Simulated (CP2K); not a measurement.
Runs of CP2K 2026.2 on CaMn2P2. It takes space group P-3m1 (No. 164, trigonal). Conventional cell: a = 3.795 Å, b = 3.795 Å, c = 6.782 Å, α = 90.00°, β = 90.00°, γ = 120.00°. Mn (site symmetry 3m) has 4 P at 2.27 to 2.30 Å as nearest neighbours. Ca (site symmetry -3m) is surrounded by 6 P at 2.91 Å. P (site symmetry 3m) has 4 Mn at 2.27 to 2.30 Å as nearest neighbours. The cell is a database's computed one.

```csv
level,potentials or basis,smearing,NGRIDS,points a segment of the path (NPOINTS),bands added on the path,CUTOFF of the grids,pressure (GPa),moment (μB),largest force (eV/Å)
r2SCAN,"POTENTIAL_UZH Mn GTH-SCAN-q15, Ca GTH-SCAN-q10, P GTH-SCAN-q5; TZVP-MOLOPT-SR-GTH, TZVP-MOLOPT-SCAN-GTH basis",fermi-dirac 0.05 eV,4,6,2,750 Ry,-,6.00,-
PBEsol,"GTH_POTENTIALS Mn GTH-PBE-q15; POTENTIAL_UZH Ca GTH-PBE-q10, P GTH-PBE-q5; TZVP-MOLOPT-SR-GTH, TZVP-MOLOPT-PBE-GTH basis",fermi-dirac 0.01 eV,4,10,2,500 Ry,-3.1,4.18,0.09
LDA,"GTH_POTENTIALS Mn GTH-PADE-q15, Ca GTH-PADE-q10, P GTH-PADE-q5; TZVP-MOLOPT-SR-GTH, TZVP-MOLOPT-PBE-GTH basis",fermi-dirac 0.05 eV,5,6,2,500 Ry,-8.2,3.94,(b)
PBE,"GTH_POTENTIALS Mn GTH-PBE-q15; POTENTIAL_UZH Ca GTH-PBE-q10, P GTH-PBE-q5; TZVP-MOLOPT-SR-GTH, TZVP-MOLOPT-PBE-GTH basis",fermi-dirac 0.05 eV,5,8,6,500 Ry,(a),4.33,0.17
```

Alike in all rows: task band structure; spin collinear, ferromagnetic start; cell as given; k mesh 8 × 8 × 4.

Q: Fill in the values left out.

A: (a) 1.2; (b) 0.41.

Caveats: the basis of atomic orbitals isn't converged, which shifts pressures, moduli and gaps; only a ferromagnetic start was run, and an antiferromagnetic order may lie lower in energy; the gradient functional as typed is unsteady where the spins cancel, so forces, pressure and what rests on them aren't listed (some runs); the potentials were made for another functional, which shifts forces and pressure (some runs).

Wall-clock times with 5 atoms in the input: LDA band structure, 2.3 min; PBE band structure, 2.6 min; PBEsol band structure, 2.8 min; r2SCAN band structure, 8.6 min. They ran on 2 MPI ranks of Arm Neoverse V1. Launch command: `OMP_NUM_THREADS=1 mpirun -n 2 cp2k.psmp -i camn2p2_bands.inp -o camn2p2_bands.out`. The times give a sense of scale, and aren't a controlled comparison. The hosts were shared with other jobs, which can slow a run.
